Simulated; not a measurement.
## Be2B: enthalpy against pressure

Be2B, Fm-3m, a = 4.569 Å. The structure is a COD entry; whether it is the stable form wasn't checked. The program: PBE, PAW, 420 eV, Γ-centred 16×16×16 mesh on 3 atoms, Gaussian smearing 0.10 eV; no spin polarisation. Cell and atoms are relaxed at each pressure, and no other structure is tried, so the rows at high pressure may lie past a change of phase. y is the enthalpy over the state at zero pressure; there V0 = 7.949 Å³/atom. The pressures are the targets, met within 0.05 GPa.

```tsv
P (GPa)	y (eV/atom)
-2.0	-0.0999
0.0	0.0000
2.0	0.0986
5.0	0.2440
10.0	0.4806
20.0	?
40.0	1.7834
```

Fit y = c1 P + c2 P² + c3 P³ to the other rows, say what c1 and c2 mean, and predict the missing value.

Least squares on the rows shown. y = 0.049608 P − 0.00016470 P² + 9.7809×10⁻⁷ P³. Since dH/dP = V, c1 is V0: 0.049608 eV/GPa × 160.2 = 7.947 Å³ against 7.949; c2 = −V0/(2B0) gives B0 = 151 GPa, where a Birch–Murnaghan fit to the volumes of the same runs (not shown) gives 146 GPa. At P = 20.0 the fit asked for gives 0.9341 eV/atom. The run gave 0.9349 eV/atom, so the fit is 0.0008 eV/atom too low, 0.042 % of the span of the series, against an rms of 0.00003 eV/atom on the fitted rows. With a term in P⁴ added, a fit to the same known rows predicts 0.9348 eV/atom, so most of the miss is curvature that the known rows already hold.

Run times: 7 of the runs behind this (inputs of 3 atoms) took 2 to 12 s of wall time each (median 3.4 s), on 1 to 2 threads of Intel Xeon at 2.5 GHz (Skylake/Cascade Lake), where recorded. For example: PBE cell relaxation, 12 s on 2 threads. Some hosts were shared with other jobs. The program was a development build.
